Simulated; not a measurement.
# KNbO$_{3}$ (Pm-3m): from strained cells to moduli

```
CELL_PARAMETERS angstrom
3.99650 0.00000 0.00000
0.00000 3.99650 0.00000
0.00000 0.00000 3.99650
ATOMIC_POSITIONS crystal
K 0.00000 0.00000 0.00000
Nb 0.50000 0.50000 0.50000
O 0.00000 0.50000 0.50000
O 0.50000 0.00000 0.50000
O 0.50000 0.50000 0.00000
```

The conventional cell has a = 3.996 Å, b = 3.996 Å, c = 3.996 Å, α = 90.00°, β = 90.00°, γ = 90.00°. K (atom 1) has 12 O at 2.83 Å as nearest neighbours. Around Nb (atom 2) lie 6 O at 2.00 Å. Around O (atom 3) lie 2 Nb at 2.00 Å.

Level of theory, where no other is named: r²SCAN, all-electron LAPW, scalar-relativistic. k mesh 6×6×6, strains of ±0.005, fixed occupations, basis error target 0.5 meV/atom. The cell was relaxed by PAW under this functional. This phase needn't be the one found at ambient conditions.

The cell is cubic and carries a residual pressure of -0.09 GPa at this level. Each strain component that symmetry leaves independent is applied at ±0.005, the ions relax wherever a strain frees them, and the stress (tension positive, GPa) is read. Shears are engineering strains, γ = 2ε.

```tsv
strain	size	σxx	σyy	σzz	σyz	σxz	σxy
xx	-0.005	-2.0848	-0.3191	-0.3191	0.0000	0.0000	0.0000
xx	+0.005	2.1514	0.4866	0.4866	0.0000	0.0000	0.0000
yz	-0.005	0.0882	0.0878	0.0878	-0.5064	0.0000	0.0000
yz	+0.005	0.0882	0.0878	0.0878	0.5064	0.0000	0.0000
```

A central difference gives one constant, for example C11 ≈ (2.1514 − (-2.0848))/(0.01) = 423.6 GPa; the program then imposes the crystal's symmetry on the whole matrix.

Q: What are the independent elastic constants?

A: C11 = 423.6, C12 = 80.6, C44 = 101.3 GPa.

Q: Do they meet the Born conditions?

A: C11 − C12 = 343.1, C11 + 2C12 = 584.8 and C44 = 101.3 GPa must all be positive, so the crystal is elastically stable; that says nothing yet of its phonons.

Q: What moduli does a random aggregate of grains have?

A: B = (C11 + 2C12)/3 = 194.9 GPa. G_V = (C11 − C12 + 3C44)/5 = 129.4 and G_R = 5(C11 − C12)C44/(4C44 + 3(C11 − C12)) = 121.1, so G_H = 125.3 GPa. Then E = 9BG/(3B + G) = 309.5 GPa, ν = (3B − 2G)/(6B + 2G) = 0.235 and B/G = 1.56, on the brittle side of Pugh's 1.75 (a rule of thumb, made for metals; it doesn't predict ductility here).

Q: With the density of 4.683 g/cm³, how fast does sound travel, and what Debye temperature follows?

A: 

| direction | slow (m/s) | middle (m/s) | fast (m/s) |
| --- | --- | --- | --- |
| [100] | 4651 | 4651 | 9511 |
| [110] | 4651 | 6052 | 8687 |
| [111] | 5624 | 5624 | 8395 |

The mean of v⁻³ over directions and branches gives v_m = 5695 m/s and θ_D = (ħ/k_B) v_m (6π²n)^(1/3) = 725 K, n being atoms per volume. Young's modulus spans 259 to 398 GPa over directions, and the universal anisotropy index is 0.34.

Q: How far do the constants move if PAW replaces LAPW in the same cell?

A: 

| constant | LAPW (GPa) | PAW (GPa) | difference |
| --- | --- | --- | --- |
| C11 | 423.6 | 423.9 | 0.3 |
| C12 | 80.6 | 80.7 | 0.1 |
| C44 | 101.3 | 101.1 | -0.2 |

Caveats: cubic perovskites of this kind tilt or polarise below some temperature, which these cells can't show; the frozen-core PAW files of the compared runs were fitted under PBE, their cores solved anew for this functional.

Of two timed runs behind this (r2SCAN elastic-constant; inputs of 5 atoms), the shorter took 22 s of wall time and the longer 3.2 min, on 2 threads of Arm Neoverse V2. Launch command: `dft run input.yaml --threads 2 --pin off --max-ram 6144MiB --backend cpu --events-out ev --progress --plain --runs-dir out`. The hosts were shared with other jobs. The program was a development build.
